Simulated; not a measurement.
SiBr4: field gradients at two levels of theory

Cell: a COD entry (perhaps calculated rather than measured), its atoms then relaxed with PBE in this cell.

```
Si Br
1.0
    10.13190    0.00000    0.00000
     0.00000    6.70020    0.00000
    -2.24488    0.00000    9.98977
Si Br
4 16
Direct
  0.25140 0.57496 0.64092
  0.74860 0.07496 0.85908
  0.74860 0.42504 0.35908
  0.25140 0.92504 0.14092
  0.19252 0.88638 0.58552
  0.80748 0.38638 0.91448
  0.80748 0.11362 0.41448
  0.19252 0.61362 0.08552
  0.30269 0.41983 0.46850
  0.69731 0.91983 0.03150
  0.69731 0.58017 0.53150
  0.30269 0.08017 0.96850
  0.08068 0.42054 0.69964
  0.91932 0.92054 0.80036
  0.91932 0.57946 0.30036
  0.08068 0.07946 0.19964
  0.42874 0.57201 0.81039
  0.57126 0.07201 0.68961
  0.57126 0.42799 0.18961
  0.42874 0.92799 0.31039
```

Sites (sets of like atoms) are named by element and the number of their first atom in this list.

First run. All values are calculated (DFT, PBE, plane waves and PAW, scalar-relativistic, 420 eV cutoff, Γ-centred 3×4×3 k-points, Fermi–Dirac smearing 0.02 eV), not measured.

```
site  atom  V_zz (10²¹ V/m²)     η
  Si     1             0.052  0.80
 Br5     5              50.6  0.01
 Br9     9              50.8  0.02
Br13    13              50.3  0.02
Br17    17              50.8  0.03
```

Second run. The same atoms and settings, except that the functional is r2SCAN and the cutoff is 500 eV.

(1) Given the first result, estimate the second.

Results:

(1) 

```csv
site,atom,V_zz,η,change of V_zz
Si,1,0.054,0.73,0.00
Br5,5,50.3,0.01,-0.24
Br9,9,50.5,0.02,-0.24
Br13,13,50.1,0.01,-0.26
Br17,17,50.5,0.03,-0.31
```

The largest change of V_zz is on Br17, from 50.8 to 50.5. In per cent, |V_zz| changes by -1 to 0 on Br (all sites that start above 0.5).

Time and hardware: of two timed runs behind this (inputs of 20 atoms), the shorter took 2.8 min of wall time and the longer 7.5 min, on one thread of Arm Neoverse V1. Launch command: `dft run input.yaml --threads 1 --pin off --max-ram 3072MiB --backend cpu --events-out ev --progress --plain --runs-dir out`. The hosts were shared with other jobs. The program was a development build.
